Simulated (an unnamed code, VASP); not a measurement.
**One calculation of Li, two programs**

File INCAR:

```
SYSTEM = Li
PREC = Accurate
ENCUT = 600
EDIFF = 1E-6
ISMEAR = 0
SIGMA = 0.1
LREAL = .FALSE.
LASPH = .TRUE.
NELM = 100
ALGO = Normal
ISIF = 3
LWAVE = .FALSE.
LCHARG = .FALSE.
GGA = PE
IVDW = 12
IBRION = 2
NSW = 100
EDIFFG = -0.005
```

The input KPOINTS:

```
Automatic mesh
0
G
  16 16 16
  0 0 0
```

POSCAR

```
Li
1.0
   -1.7500000000      1.7500000000      1.7500000000
    1.7500000000     -1.7500000000      1.7500000000
    1.7500000000      1.7500000000     -1.7500000000
Li
1
Direct
    0.0000000000      0.0000000000      0.0000000000
```

Input for the unnamed code:

```yaml
crystal:
  lattice:
    - [-1.75, 1.75, 1.75]
    - [1.75, -1.75, 1.75]
    - [1.75, 1.75, -1.75]
  atoms:
    - { symbol: Li, position: [0.0, 0.0, 0.0] }
basis:
  ecutwfc: 420
kpoints:
  mp_grid: { grid: [16, 16, 16] }
hamiltonian:
  xc: pbe
  dispersion: d3bj
scf:
  occupations: { method: gaussian, width: 0.1 }
output:
  forces: true
  stress: true
  eigenvalues: true
relax:
  adjacent_minimum: "off"
  f_tol: 0.005
  max_steps: 80
  cell: { stress_tol: 0.05 }
```

Alike in both runs: task relaxation of cell and atoms; functional PBE; dispersion D3(BJ); k mesh 16 × 16 × 16; occupations gaussian, width 0.1 eV; no spin polarisation.

```csv
,VASP,unnamed code
version,VASP 6.6.1,unnamed code
potentials or method,"VASP PAW PBE potentials, release 64 (Li_sv)","scalar-relativistic, plane waves, PAW"
plane-wave cutoff (eV),600,420
valence electrons in the cell,3,3
```

The unnamed code gave:

| Item | Value |
| --- | --- |
| gap on the k mesh at the Fermi level, each at its own relaxed structure (eV) | none |
| relaxed volume (Å³/atom) | 18.38 |
| relaxed cell length with the largest relative difference (Å) | 2.880 |
| energy change over the relaxation (meV/atom) | -20 |

Question: What did VASP give for the same quantities?

Answer: gap on the k mesh at the Fermi level, each at its own relaxed structure (eV): none; relaxed volume (Å³/atom): 18.06; relaxed cell length with the largest relative difference (Å): 2.863; energy change over the relaxation (meV/atom): -24.

A gap of «none» marks a metal or a gap that the smearing closes.

Caveats: the cutoff is under 1.25 times the usual one of these potentials, so pressure, stress and relaxed cells hold a basis-set (Pulay) error (VASP); the volume moved by over 15 %; the volume moved by -16 % from the deposited cell, more than functionals usually miss; pairwise dispersion overbinds metals, which lowers pressure and volume.

Cost of the runs:

|  | unnamed code | VASP |
| --- | --- | --- |
| wall time | 3.8 s | not given |
| run on | 1 thread | 1 core |
| processor | Intel Xeon 6975P-C (Granite Rapids) | Intel Xeon Platinum 8488C (Sapphire Rapids) |
| launch command | `dft run input.yaml --threads 1 --pin off --max-ram 2560MiB --backend cpu --events-out ev --progress --plain --runs-dir out` | `mpirun -np 1 vasp_std > vasp.out` |

Each time is that of a single run on a host shared with other jobs, which can slow it. The unnamed code's time covers its whole relaxation, of 5 steps. The unnamed code was a development build. These times show the scale of the cost.
